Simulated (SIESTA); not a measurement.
MnAu:

```
CELL_PARAMETERS angstrom
3.18872 0.00000 0.00000
0.00000 3.18872 0.00000
0.00000 0.00000 3.30986
ATOMIC_POSITIONS crystal
Au 0.00000 0.00000 0.00000
Mn 0.50000 0.50000 0.50000
```

The cell comes from a database or a generator and needn't be the stable form of this composition.

| Quantity | Value |
| --- | --- |
| Program | SIESTA 5.4.2 |
| Task | single point |
| Functional | PBE |
| Potentials or basis | PseudoDojo 0.4 standard (PBE files) |
| Basis | DZP (energy shift 0.003 Ry; two zetas on semicore shells) |
| Grid cutoff | 800 Ry |
| Energy shift | 0.003 Ry |
| k mesh | 8 × 8 × 8 |
| Occupations | fermi-dirac, width 0.05 eV |
| Spin | collinear spin, ferromagnetic start |
| Starting moments | [0.0, 4.0] μB |

On this cell: pressure -0.3 GPa; largest force under 0.003 eV/Å; net moment 4.16 μB per cell; site moments Au -0.22; Mn +4.39 μB; band gap on the k mesh none (metal or under the smearing width).

The same run follows on a disturbed copy (atoms moved at random, drawn with an rms of 0.05 Å):

```
CELL_PARAMETERS angstrom
3.18872 0.00000 0.00000
0.00000 3.18872 0.00000
0.00000 0.00000 3.30986
ATOMIC_POSITIONS crystal
Au 0.98159 0.99356 0.01002
Mn 0.49892 0.50159 0.50343
```

Question: What does the disturbed cell give?

Answer: The energy (extrapolated to zero smearing) moves by +4.5 meV/atom; pressure -0.1 GPa; largest force 0.283 eV/Å; net moment 4.16 μB per cell; site moments Au -0.22; Mn +4.38 μB; band gap on the k mesh none (metal or under the smearing width).

Forces in eV/Å, atoms in the order of the input:
```
Au   0.238  0.112 -0.105
Mn  -0.237 -0.112  0.105
```

Stress tensor (GPa, compression positive):
```
 0.10  0.11 -0.10
 0.11  0.16 -0.01
-0.10 -0.01 -0.61
```

Caveats: short orbitals over semicore shells can move pressures by several GPa; the basis of atomic orbitals isn't converged, which shifts pressures, moduli and gaps.

Timing: of two timed runs behind this (PBE single point; inputs of 2 atoms), the shorter needed 65 s of wall time and the longer 69 s, on one thread of Intel Xeon 6975P-C (Granite Rapids). Launch command: `siesta MnAu.fdf > MnAu.out 2>&1`. The hosts were shared, so the times are rough.
